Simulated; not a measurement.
The system is LaTe.

```
La Te
1.0
     0.00000    3.21800    3.21800
     3.21800    0.00000    3.21800
     3.21800    3.21800    0.00000
La Te
1 1
Direct
  0.00000 0.00000 0.00000
  0.50000 0.50000 0.50000
```

| Item | Value |
| --- | --- |
| Program | unnamed code |
| Task | relaxation of cell and atoms |
| Functional | PBEsol |
| Dispersion | D3(BJ) |
| Potentials or basis | all-electron LAPW, scalar-relativistic |
| Basis error allowed | 0.001 eV/atom |
| k mesh | 7 × 7 × 7 |
| Occupations | fermi-dirac, width 0.05 eV |
| Spin | no spin polarisation |

At the start: volume 33.32 Å³/atom.

Question: Where does the relaxation end?

Answer: Over 5 steps the energy falls by 23.5 meV/atom and the volume is 31.37 Å³/atom (-5.9 %); space group Fm-3m (No. 225, to 0.05 Å).

Step by step:
```csv
step,energy change (eV),largest force (eV/Å),volume (Å³)
1,0.0000,0.0000,66.65
2,-0.0141,0.0000,59.73
3,-0.0466,0.0000,63.04
4,-0.0470,0.0000,62.74
5,-0.0470,0.0000,62.74
```

Final structure:
```
La Te
1.0
     0.00000    3.15376    3.15376
     3.15376    0.00000    3.15376
     3.15376    3.15376    0.00000
La Te
1 1
Cartesian
  0.0000 0.0000 0.0000
  3.1538 3.1538 3.1538
```

Time and hardware: the PBEsol+D3(BJ) cell relaxation behind this (2 atoms in its input) took 19 s of wall time on 2 threads of Arm Neoverse V1, with a peak memory of 0.3 GiB. Launch command: `dft run input.yaml --threads 2 --pin off --max-ram 6144MiB --backend cpu --events-out ev --progress --plain --runs-dir out`. The host was shared with other jobs. The program was a development build.
